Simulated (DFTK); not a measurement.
**InRh under changes of volume**

One of the cells (16.323 Å³/atom); the others are scaled copies at fixed shape and fractional positions:

```
CELL_PARAMETERS angstrom
3.19600 0.00000 0.00000
0.00000 3.19600 0.00000
0.00000 0.00000 3.19600
ATOMIC_POSITIONS crystal
In 0.50000 0.50000 0.50000
Rh 0.00000 0.00000 0.00000
```

```yaml
Program: DFTK 0.8.2
Functional: PBE
Potentials_or_basis: dojo.nc.sr.pbe.v0_4_1.standard.upf (PBE)
Cutoff: 1197 eV
k_mesh: 8 × 8 × 8
Occupations: fermi-dirac, width 0.05 eV
Spin: no spin polarisation
```

| volume (Å³/atom) | energy over the lowest point (meV/atom) | pressure (GPa) |
| --- | --- | --- |
| 15.343 | 92.12 | 19.9 |
| 15.670 | 56.65 | 14.9 |
| 15.996 | ? | ? |
| 16.323 | 13.22 | 6.6 |
| 16.649 | 3.26 | 3.1 |
| 16.976 | 0.00 | 0.1 |
| 17.302 | 2.68 | -2.7 |

**Question.** What does the run at 15.996 Å³/atom give?

**Answer.** Energy over the lowest point 30.70 meV/atom; pressure 10.5 GPa.

Worked out: A Birch-Murnaghan fit of order 3 (a polynomial in V^(-2/3)) to the other rows has its minimum at 16.99 Å³/atom with B0 = V·E''(V) = 152 GPa and B' = 5.0. It gives 30.75 meV/atom at 15.996 Å³/atom, against the run's 30.70, and -dE/dV = 10.6 GPa, against 10.5.

Energies are extrapolated to zero smearing.

Cost: 7 timed runs behind this (PBE single point; inputs of 2 atoms) needed 3.2 to 4 min of wall time each (median 3.3 min), on one thread of AMD EPYC 7571. Launch command: `julia --threads=1 run.jl`. The hosts were shared with other jobs.
